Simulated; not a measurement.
HCl: the effect of screening

Crystal: HCl.

```
CELL_PARAMETERS angstrom
0.00000 2.67500 2.85500
2.51500 0.00000 2.85500
2.51500 2.67500 0.00000
ATOMIC_POSITIONS crystal
Cl 0.50000 0.50000 0.50000
H 0.00000 0.00000 0.00000
```

Alike in all runs:

* Program: an electronic-structure code
* Task: single point
* Functional: HSE06 form with a typed share of exact exchange
* Potentials or basis: built-in PAW
* Cutoff: 420 eV (not typed: the program's choice for these potentials)
* k mesh: 5 × 5 × 5
* Occupations: fermi-dirac, width 0.05 eV
* Spin: no spin polarisation
* Screening (1/Å): 0.6
* Share of exact exchange: 0.25

Q: One run gave: gap on the mesh 0.82 eV; pressure -10.7 GPa. Which screening did it use?
A. 0.6
B. 0.1
C. 0.3
D. 0.15
E. 0.4

A: B.

```csv
screening,gap on the mesh (eV),pressure (GPa)
0.1,0.82,-10.7
0.15,0.68,-10.7
0.2,0.58,-10.6
0.3,0.42,-10.5
0.4,0.31,-10.3
0.6,0.15,-9.9
```

Caveats: odd divisions of the mesh miss points on the zone boundary, where band edges often lie, so the gap on the mesh can be too wide; the PAW data sets come from PBE, with cores solved anew for the run's functional, which leaves a small shift of forces and pressure; the thresholds are loose for stress.

A k mesh can miss the band edges.

Time and hardware: 6 timed runs behind this (inputs of 2 atoms) took 20 to 21 s of wall time each (median 21 s), on 2 threads of Intel Xeon Platinum 8259CL (Skylake/Cascade Lake). Launch command: `dft run input.yaml --threads 2 --pin off --max-ram 5632MiB --backend cpu --events-out ev --progress --plain --runs-dir out`. The hosts were shared with other jobs. The program was a development build.
